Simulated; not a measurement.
**Bi2Pd**

Level of theory: DFT, PBE, scalar-relativistic, no spin polarisation; plane waves to 420 eV with PAW datasets, 14×14×14 k-mesh, Gaussian smearing of 0.05 eV; PAW files: the program's generated set soft_2.

```
CELL_PARAMETERS angstrom
-1.70845 1.70845 6.54346
1.70845 -1.70845 6.54346
1.70845 1.70845 -6.54346
ATOMIC_POSITIONS crystal
Bi 0.36427 0.36427 0.00000
Bi 0.63573 0.63573 0.00000
Pd 0.00000 0.00000 0.00000
```

The chain of runs began from a cell as deposited in COD, expanded in volume.

Problem. Which orbitals carry the states at the Fermi level, and how many states are there?

Solution. Within 0.1 eV of it: Bi 6p 77 %, Pd 4d 20 % (shares among the projected shells). The density of states at the Fermi level is about 1.4 states/eV per cell, averaged over 0.3 eV.

Density of states (tetrahedra, averaged over 0.5 eV; states/eV per cell of 3 atoms; energy in eV from the Fermi level; projections on Löwdin-orthogonalised atomic orbitals, summed over sites):

```csv
E,total,Bi 6p,Pd 4d,Bi 6s
-5.60,0.7,0.5,0.1,0.0
-5.10,0.9,0.7,0.2,0.0
-4.60,3.3,2.0,1.2,0.0
-4.10,2.4,1.1,1.2,0.1
-3.60,4.8,1.2,3.5,0.1
-3.10,6.3,0.9,5.2,0.1
-2.60,5.1,1.1,3.7,0.1
-2.10,1.7,0.8,0.8,0.1
-1.60,3.1,1.4,1.6,0.1
-1.10,1.9,1.2,0.6,0.1
-0.60,0.8,0.5,0.2,0.1
-0.10,1.2,0.9,0.2,0.0
0.40,1.6,1.2,0.3,0.0
0.90,2.1,1.6,0.3,0.1
1.40,1.6,1.3,0.1,0.0
1.90,1.9,1.5,0.1,0.0
2.40,1.8,1.3,0.1,0.0
2.90,1.6,1.1,0.1,0.0
3.40,1.5,0.8,0.0,0.0
3.90,1.6,0.7,0.0,0.0
4.40,1.4,0.5,0.0,0.0
4.90,0.9,0.0,0.0,0.0
```

These numbers lack spin–orbit coupling. The relaxed cell is 4 % larger in volume than the cell of this structure in the Crystallography Open Database (24.46 Å³/atom, 1957).

Timing: the PBE single point behind this (3 atoms in its input) took 44 s (wall time) on 4 threads of Arm Neoverse V2, with a peak memory of 1.4 GiB. The command was `dft run input.yaml --threads 4 --pin off --max-ram 7168MiB --backend cpu --events-out ev --progress --plain --runs-dir out`. The host was shared, so the time is rough. The program was a development build.
